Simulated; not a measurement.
# What DFT gives for NaLuS$_{2}$

```yaml
crystal:
  lattice:
    - [3.95056, 0.00000, 0.00000]
    - [-1.97528, 3.42128, 0.00000]
    - [0.00000, -2.28085, 6.71812]
  atoms:
    - { symbol: Lu, position: [0.50000, 0.00000, 0.50000] }
    - { symbol: Na, position: [0.00000, 0.00000, 0.00000] }
    - { symbol: S, position: [0.24146, 0.48292, 0.72438] }
    - { symbol: S, position: [0.75854, 0.51708, 0.27562] }
```

Single point with r2SCAN, no spin polarisation. Cutoff 500 eV, PAW datasets, 8×8×8 Γ-centred k mesh, fermi-dirac filling (width 0.1 eV).

**Electronic structure.** The gap is 2.78 eV, indirect (the least direct gap found is 3.72 eV).
**Formation energy.** -2.10 eV an atom against the elements' usual phases (free molecules for gases, crystals otherwise, with no correction for O₂ or N₂), so it is bound against them; other compounds may still compete. Relaxing would lower it.
**Contacts.** Lu–S at 2.73 Å: least valence density 0.29 e/Å³ and ELF 0.20 there. Na–S at 2.94 Å: least valence density 0.07 e/Å³ and ELF 0.02 there, a closed-shell (ionic or weak) contact. Both are smooth PAW fields, read partly inside the augmentation spheres.
**Stress.** The pressure is -3.1 GPa (compression positive), so with the atoms held at these fractions the cell would first shrink.
**Charges.** Bader charges in e: Na +0.87, Lu +2.01, S -1.44. In the mean Lu gives up most and S takes most.

Origin: a database entry at a rescaled volume.

Time and hardware: the run behind this (4 atoms in its input) took 45 s of wall time on one thread (processor not recorded). The program was a development build.
